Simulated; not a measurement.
The system is Li3ClO.

```
Cl O Li
1.0
     3.90834    0.00000    0.00000
     0.00000    3.90834    0.00000
     0.00000    0.00000    3.90834
Cl O Li
1 1 3
Direct
  0.00000 0.00000 0.00000
  0.50000 0.50000 0.50000
  0.50000 0.50000 0.00000
  0.50000 0.00000 0.50000
  0.00000 0.50000 0.50000
```

The cell comes from a database or a generator and needn't be the stable form of this composition.

Program: an electronic-structure code. Alike in all runs: task band structure; potentials or basis built-in PAW; no spin polarisation; cell as given.

Q: Order these runs on this cell by their band gap on the k mesh, lowest first.
A. level LDA; k mesh 7 × 7 × 7; cutoff (eV) 420; smearing fermi-dirac 0.05 eV; points for each segment of the path 14
B. level PBE0; k mesh 4 × 4 × 4; cutoff (eV) 420; smearing fixed; level pbe0; run kind scf
C. level HSE06; k mesh 6 × 6 × 6; cutoff (eV) 420; smearing fermi-dirac 0.05 eV; points for each segment of the path 4
D. level r2SCAN; k mesh 7 × 7 × 7; cutoff (eV) 500; smearing fermi-dirac 0.05 eV; points for each segment of the path 14

A: A (4.60 eV), D (5.52 eV), C (6.28 eV), B (7.00 eV).

A k mesh can miss the band edges.

Not every run made on this cell is shown here.

Timing: 4 timed runs behind this (inputs of 5 atoms) took 4 to 46 s of wall time each, on 1 to 2 threads of AMD EPYC 7R13 (Zen 3) or Intel Xeon at 2.3 GHz, plus one NVIDIA H100 GPU for 2 of the runs. The hosts were shared, so the times are rough. The program was a development build.
